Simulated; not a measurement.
# Does relaxation matter for the field gradients of WO3 with an O vacancy?

Start: a supercell of WO3 (space group P6/mmm) built from a Materials Project structure (computed, not necessarily an observed phase), with all atoms left at the host's positions.

Space group C2/m (No. 12); a = 14.8059, b = 7.6128, c = 7.4029 Å, β = 120.00°.

```
site  Wyckoff  site symmetry       x       y       z
  W1       4f             -1  0.2500  0.7500  0.5000
  W3       4g              2  0.0000  0.2500  0.0000
  W5       4h              2  0.5000  0.2500  0.5000
  O7       8j              1  0.8571  0.2500  0.7858
  O9       8j              1  0.8571  0.2500  0.4285
 O13       8j              1  0.4642  0.2500  0.2142
 O15       2b            2/m  0.0000  0.5000  0.0000
 O16       2d            2/m  0.0000  0.5000  0.5000
 O17       2c            2/m  0.5000  0.5000  0.5000
 O18       4i              m  0.2500  0.5000  0.5000
```

One atom of each set is listed; the run and its k-mesh use a cell of 23 atoms with edges of 8.32, 8.32, 7.40 Å.

The numbers come from a DFT calculation (PBE, plane waves and PAW, scalar-relativistic, 420 eV cutoff, Γ-centred 4×4×4 k-points, Fermi–Dirac smearing 0.01 eV, cell charge +2).

The largest force at the start is 5.9 eV/Å. Relaxing the ions at fixed cell moves them by 0.292 Å at most (atom 12, O) and 0.153 Å rms.

```json
{"site": "W1", "moved (Å)": "0.000", "first shell before": "6 O at 1.90–1.91 Å", "first shell after": "6 O at 1.90–1.98 Å", "V_zz before (10²¹ V/m²)": "11.17", "η before": "0.84"}
{"site": "W3", "moved (Å)": "0.090", "first shell before": "5 O at 1.90–1.91 Å", "first shell after": "5 O at 1.81–1.88 Å", "V_zz before (10²¹ V/m²)": "90.4", "η before": "0.23"}
{"site": "W5", "moved (Å)": "0.013", "first shell before": "6 O at 1.90–1.91 Å", "first shell after": "6 O at 1.89–1.95 Å", "V_zz before (10²¹ V/m²)": "11.15", "η before": "0.84"}
{"site": "O7", "moved (Å)": "0.292", "first shell before": "2 W at 1.91 Å, angle 152°", "first shell after": "2 W at 1.88–1.98 Å, angle 148°", "V_zz before (10²¹ V/m²)": "-3.62", "η before": "0.47"}
{"site": "O9", "moved (Å)": "0.008", "first shell before": "2 W at 1.91 Å, angle 152°", "first shell after": "2 W at 1.90–1.91 Å, angle 152°", "V_zz before (10²¹ V/m²)": "-2.28", "η before": "0.97"}
{"site": "O13", "moved (Å)": "0.131", "first shell before": "2 W at 1.91 Å, angle 152°", "first shell after": "2 W at 1.88–1.95 Å, angle 150°", "V_zz before (10²¹ V/m²)": "-3.63", "η before": "0.47"}
{"site": "O15", "moved (Å)": "0.000", "first shell before": "2 W at 1.90 Å, angle 180°", "first shell after": "2 W at 1.81 Å, angle 180°", "V_zz before (10²¹ V/m²)": "13.21", "η before": "0.04"}
{"site": "O16", "moved (Å)": "0.000", "first shell before": "2 W at 1.90 Å, angle 180°", "first shell after": "2 W at 1.92 Å, angle 180°", "V_zz before (10²¹ V/m²)": "-3.16", "η before": "0.49"}
{"site": "O17", "moved (Å)": "0.000", "first shell before": "2 W at 1.90 Å, angle 180°", "first shell after": "2 W at 1.89 Å, angle 180°", "V_zz before (10²¹ V/m²)": "-3.68", "η before": "0.06"}
{"site": "O18", "moved (Å)": "0.240", "first shell before": "2 W at 1.90 Å, angle 180°", "first shell after": "2 W at 1.92 Å, angle 166°", "V_zz before (10²¹ V/m²)": "-3.38", "η before": "0.28"}
```

(1) How do the gradients change?

Answers

(1) 

```csv
site,V_zz after,η after,change of V_zz
W1,29.8,0.55,+18.67
W3,70.3,0.31,-20.15
W5,22.1,0.20,+10.95
O7,5.13,0.55,–
O9,-2.67,0.56,-0.39
O13,-3.43,0.97,+0.20
O15,8.01,0.22,-5.20
O16,-3.46,0.20,-0.30
O17,-2.67,0.67,+1.01
O18,-3.73,0.38,-0.35
```

The largest change of V_zz along a kept axis is on W3, from 90.4 to 70.3. In per cent, |V_zz| changes by -22 to +167 on W, -39 to +17 on O (all sites that start above 0.5, bar those whose gradient vanishes or changes sign or whose main axis turns by over 40°). Where |V_zz| stays above 0.1 and the axes keep their order, η moves most on W5, from 0.84 to 0.20. On O7 the largest principal value lies along another axis in the second run, so the two V_zz can't be compared directly.

The defect repeats with the cell of 23 atoms, so it feels its images: sites between two images don't show the values beside a lone defect, and zeros or small values of η there can come from the images' arrangement. O and W carry a gradient in the pure host already, so the values there aren't the defect's effect alone. A uniform background compensates the cell's charge. Without spin–orbit coupling the gradients at and beside W can be off by some per cent, at some sites by more.
Before: The neighbours have not yet relaxed around the defect (largest force 5.9 eV/Å), so the values at and beside it are those of a strained start, not of the defect in a real crystal.

Timing: of two timed runs behind this (inputs of 23 atoms), the shorter took 1.8 min of wall time and the longer 5.1 min, on one thread of Intel Xeon Platinum 8259CL (Skylake/Cascade Lake). Launch command: `dft run input.yaml --threads 1 --pin off --max-ram 3072MiB --backend cpu --events-out ev --progress --plain --runs-dir out`. The machines were shared, so the times are rough. The program was a development build.
